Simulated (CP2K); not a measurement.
Crystal: PdRh.

```
Pd Rh
1.0
     4.76902    0.00000    0.00000
     3.97127    2.64056    0.00000
     3.97127    1.19977    2.35225
Pd Rh
1 1
Direct
  0.00000 0.00000 0.00000
  0.50000 0.50000 0.50000
```

The cell comes from a database or a generator and needn't be the stable form of this composition.

| Item | Value |
| --- | --- |
| Program | CP2K 2026.2 |
| Task | single point |
| Functional | PBEsol |
| Potentials or basis | POTENTIAL_UZH Pd GTH-PBE-q18, Rh GTH-PBE-q17; TZVP-MOLOPT-PBE-GTH basis |
| Density cutoff | 6803 eV |
| k mesh | 11 × 11 × 11 |
| Occupations | fermi-dirac, width 0.05 eV |
| Spin | no spin polarisation |

On this cell: pressure -10.1 GPa; largest force under 0.003 eV/Å; band gap on the k mesh none (metal or under the smearing width).

The same run follows on a disturbed copy (atoms moved at random, drawn with an rms of 0.05 Å):

```xyz
2
Lattice="4.7690 0.0000 0.0000 3.9713 2.6406 0.0000 3.9713 1.1998 2.3523" Properties=species:S:1:pos:R:3 pbc="T T T"
Pd   -0.0137   -0.0163   -0.0237
Rh    6.3785    1.8828    1.1649
```

What changes?

The energy (extrapolated to zero smearing) moves by +2.9 meV/atom; pressure -9.9 GPa; largest force 0.298 eV/Å; band gap on the k mesh none (metal or under the smearing width).

Forces on the atoms (eV/Å):
```
Pd   0.290 -0.007  0.071
Rh  -0.289  0.007 -0.071
```

Stress tensor (GPa, compression positive):
```
 -9.36   0.16   0.22
  0.16 -10.18  -0.01
  0.22  -0.01 -10.19
```

Caveats: the potentials were made for another functional, which shifts forces and pressure; the basis of atomic orbitals isn't converged, which shifts pressures, moduli and gaps.

Of two timed runs behind this (PBEsol single point; inputs of 2 atoms), the shorter needed 5.4 min of wall time and the longer 7 min, on one thread of Arm Neoverse V2. Launch command: `OMP_NUM_THREADS=1 cp2k.psmp -i pdrh_scf.inp -o pdrh_scf.out`. The hosts were shared with other jobs, which can slow a run.
